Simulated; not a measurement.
GaIr, DFT, PBEsol, all-electron LAPW, scalar-relativistic, run on 1 thread of Arm Neoverse V1 on a shared host.

The cell is the one relaxed in the Materials Project (mp-11388), not relaxed further here; entries there can be hypothetical. The listed cell was then made from it by scaling, straining or moving an atom.

Command: `dft run input.yaml --threads 1 --pin off --max-ram 2048MiB --backend cpu --events-out ev --progress --plain --runs-dir out`

```yaml
crystal:
  lattice:
    - [2.9672031097, 0.0, 0.0]
    - [0.0, 2.9672031097, 0.0]
    - [0.0, 0.0, 2.9672031097]
  atoms:
    - { symbol: Ga, position: [0.0, 0.0, 0.0] }
    - { symbol: Ir, position: [0.5, 0.5, 0.5] }
kpoints:
  mp_grid: { grid: [12, 12, 12] }
scf:
  occupations: { method: fermi_dirac, width: 0.08 }
hamiltonian:
  xc: pbesol
  pseudopotentials: { kind: all_electron, lapw: { basis_error: 0.001 } }
output:
  forces: true
  stress: true
  eigenvalues: true
```

(1) How large is the problem that the program sets up?

(2) About how long does it take?

(3) And the same cell and mesh by PAW (frozen-core files), asked for forces, stress, eigenvalues, efg, on the same hardware?

(4) And the same cell and mesh by crystal-made all-electron datasets, asked for forces, stress, eigenvalues, efg, on the same hardware?

## Answers

(1) 84 irreducible k-points, 305 plane waves at Γ, 38 bands.

(2) 32 s of wall time for 10 SCF iterations. Times on shared machines scatter by tens of per cent.

(3) 4.2 s.

(4) 30 s.
